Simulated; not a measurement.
## Relaxing Cu₂As

Theory: DFT PBE, scalar-relativistic, plane waves, PAW. Run with 420 eV cutoff, 10×10×6 k-mesh, Gaussian smearing of 0.10 eV, no spin polarisation.

What was changed: shear of c along a, cell held, atoms relaxed: +1.5 %.

Input:

```yaml
crystal:
  lattice:
    - [3.819959879, 0.0, 0.0]
    - [0.0, 3.819959879, 0.0]
    - [0.089051993, 0.0, 5.9367995309]
  atoms:
    - { symbol: Cu, position: [0.5, 0.5, 0.0] }
    - { symbol: Cu, position: [0.0, 0.0, 0.0] }
    - { symbol: Cu, position: [0.5, 0.0, 0.2994594083] }
    - { symbol: Cu, position: [0.0, 0.5, 0.7005405917] }
    - { symbol: As, position: [0.5, 0.0, 0.7114734179] }
    - { symbol: As, position: [0.0, 0.5, 0.2885265821] }
basis:
  ecutwfc: 420
kpoints:
  mp_grid: { grid: [10, 10, 6] }
hamiltonian:
  xc: pbe
scf:
  occupations: { method: gaussian, width: 0.1 }
output:
  forces: true
  stress: true
  eigenvalues: true
relax:
  adjacent_minimum: "off"
  f_tol: 0.008
  max_steps: 40
```

F is the free energy.

Steps:

```csv
step,F − F(1) (eV),largest force component (eV/Å)
1,0.0000,0.047
2,-0.0006,0.031
3,-0.0017,0.008
4,-0.0017,0.004
```

Relaxed structure:

```xyz
6
Lattice="3.8200 0.0000 0.0000 0.0000 3.8200 0.0000 0.0891 0.0000 5.9368" Properties=species:S:1:pos:R:3 pbc="T T T"
Cu    1.9092    1.9100   -0.0002
Cu    0.0008    0.0000    0.0002
Cu    1.9093    0.0000    1.7791
Cu    0.0898    1.9100    4.1577
As    1.9967    0.0000    4.2240
As    0.0023    1.9100    1.7128
```

The structure is monoclinic, space group P2_1/m (No. 11). The conventional cell has a = 3.820 Å, b = 3.820 Å, c = 5.937 Å, α = 90.00°, β = 90.86°, γ = 90.00°. Cu (site symmetry m) is surrounded by 4 As at 2.56 to 2.57 Å and 8 Cu at 2.61 to 2.70 Å. Around Cu (site symmetry m) lie 5 As at 2.45 to 2.70 Å and 4 Cu at 2.61 Å. Around As (site symmetry m) lie 9 Cu at 2.45 to 2.70 Å.

The run converged. The run took about 3 core-minutes.